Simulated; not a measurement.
Crystal: CaF2.

```xyz
3
Lattice="3.7496 0.0000 0.0000 0.0000 3.7496 0.0000 0.0000 0.0000 3.0229" Properties=species:S:1:pos:R:3 pbc="T T T"
Ca    0.0000    0.0000    1.5114
F     1.8748    0.0000    0.0000
F     0.0000    1.8748    0.0000
```

The cell comes from a database or a generator and needn't be the stable form of this composition.

Program: an electronic-structure code. Alike in all runs: task band structure; potentials or basis built-in PAW; no spin polarisation; cell as given; k mesh 4 × 4 × 5; smearing fermi-dirac 0.05 eV.

Task: Order these runs on this cell by their pressure, lowest first.
A. level r2SCANh; cutoff (eV) 500
B. level HF; cutoff (eV) 420
C. level HSE03; cutoff (eV) 420

Result: A (-3.7 GPa), C (-2.0 GPa), B (0.0 GPa).

Caveats: the PAW data sets come from PBE, with cores solved anew for the run's functional, which leaves a small shift of forces and pressure; the thresholds are loose for stress.

Timing: 3 timed runs behind this (inputs of 3 atoms) needed 16 to 32 s of wall time each, on one NVIDIA H100 GPU, with 2 threads of AMD EPYC 7R13 (Zen 3). The hosts were shared, so the times are rough. The program was a development build.
